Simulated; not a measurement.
The system is Ba2NF.

```
CELL_PARAMETERS angstrom
4.10820 0.00000 0.00000
0.00000 4.10820 0.00000
0.00000 0.00000 5.59876
ATOMIC_POSITIONS crystal
Ba 0.50000 0.50000 0.50000
Ba 0.00000 0.00000 0.00000
F 0.50000 0.50000 0.00000
N 0.00000 0.00000 0.50000
```

The cell comes from a database or a generator and needn't be the stable form of this composition.

Base run:

```yaml
Program: an electronic-structure code
Functional: BLYP
Potentials_or_basis: built-in PAW
Cutoff: 420 eV
Density_cutoff: 1680 eV
k_mesh: 5 × 5 × 4
Occupations: fermi-dirac, width 0.05 eV
Spin: no spin polarisation
```

Its results: band gap on the k mesh none (metal or under the smearing width); pressure 1.3 GPa.

Q: The run is repeated on the same cell with these changes: functional from BLYP to r2SCAN; cutoff from 420 eV to 500 eV; density cutoff from 1680 eV to 2000 eV. What comes out?

A: Band gap on the k mesh none (metal or under the smearing width); pressure -2.0 GPa.

Caveats: the PAW data sets come from PBE, with cores solved anew for the run's functional, which leaves a small shift of forces and pressure; the potentials were made for another functional, which shifts forces and pressure (some runs).

Not every run made on this cell is shown here.

Wall times with 4 atoms in the input: BLYP band structure, 6.5 s; r2SCAN band structure, 9.6 s. They ran on 2 threads of Arm Neoverse V2. The times give a sense of scale, and aren't a controlled comparison. The hosts were shared with other jobs. The program was a development build.
